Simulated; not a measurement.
Crystal: MgSe.

```
CELL_PARAMETERS angstrom
0.00000 2.72550 2.72550
2.72550 0.00000 2.72550
2.72550 2.72550 0.00000
ATOMIC_POSITIONS crystal
Se 0.50000 0.50000 0.50000
Mg 0.00000 0.00000 0.00000
```

Base run:

| Item | Value |
| --- | --- |
| Program | unnamed code |
| Functional | PBEsol |
| Potentials or basis | all-electron LAPW, scalar-relativistic |
| Cutoff | 192 eV (chosen from the basis error) |
| Basis error allowed | 0.001 eV/atom |
| k mesh | 8 × 8 × 8 |
| Occupations | fermi-dirac, width 0.05 eV |
| Spin | no spin polarisation |

Its results: band gap on the k mesh 1.77 eV, indirect (least direct gap 2.50 eV); pressure -0.1 GPa.

The run is repeated on the same cell with these changes: functional from PBEsol to LDA. What comes out?

Band gap on the k mesh 1.66 eV, indirect (least direct gap 2.38 eV); pressure -2.1 GPa.

LDA binds more tightly than PBEsol, so the same cell stands under less pressure.

Wall-clock times with 2 atoms in the input: PBEsol band structure, 2.1 s; LDA band structure, 2.1 s. They ran on one thread of AMD EPYC 9R45 (Zen 5). The times give a sense of scale, and aren't a controlled comparison. The hosts were shared, and the program was a development build.
